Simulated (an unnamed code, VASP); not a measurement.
## One calculation of CuAu, two programs

```
Cu Au
1.0
     1.41525    0.81709    4.17416
    -1.41525    0.81709    4.17416
     0.00000   -1.63419    4.17416
Cu Au
1 1
Direct
  0.50000 0.50000 0.50000
  0.00000 0.00000 0.00000
```

The cell comes from a database or a generator and needn't be the stable form of this composition.

Alike in both runs: functional PBEsol; k mesh 9 × 9 × 9; no spin polarisation.

The unnamed code relaxed the structure, and its values are those at the end. VASP's run is a single point on that final structure, the one shown.

```csv
,VASP,unnamed code
version,VASP 6.6.1,unnamed code
potentials or method,"VASP PAW PBE potentials, release 64 (Cu, Au)","plane waves, PAW"
plane-wave cutoff (eV),520,510
occupations,"gaussian, width 0.1 eV",gaussian
valence electrons in the cell,22,38
```

|  | VASP | unnamed code | unnamed code less VASP |
| --- | --- | --- | --- |
| pressure (GPa) | 0.0 | 0.0 | -0.04 |

The two sets of potentials don't hold the same shells in valence.

Caveats: the PAW data sets were made with another functional, which shifts forces and pressure a little (VASP). Spin-orbit coupling is left out, which matters for the levels of Au.
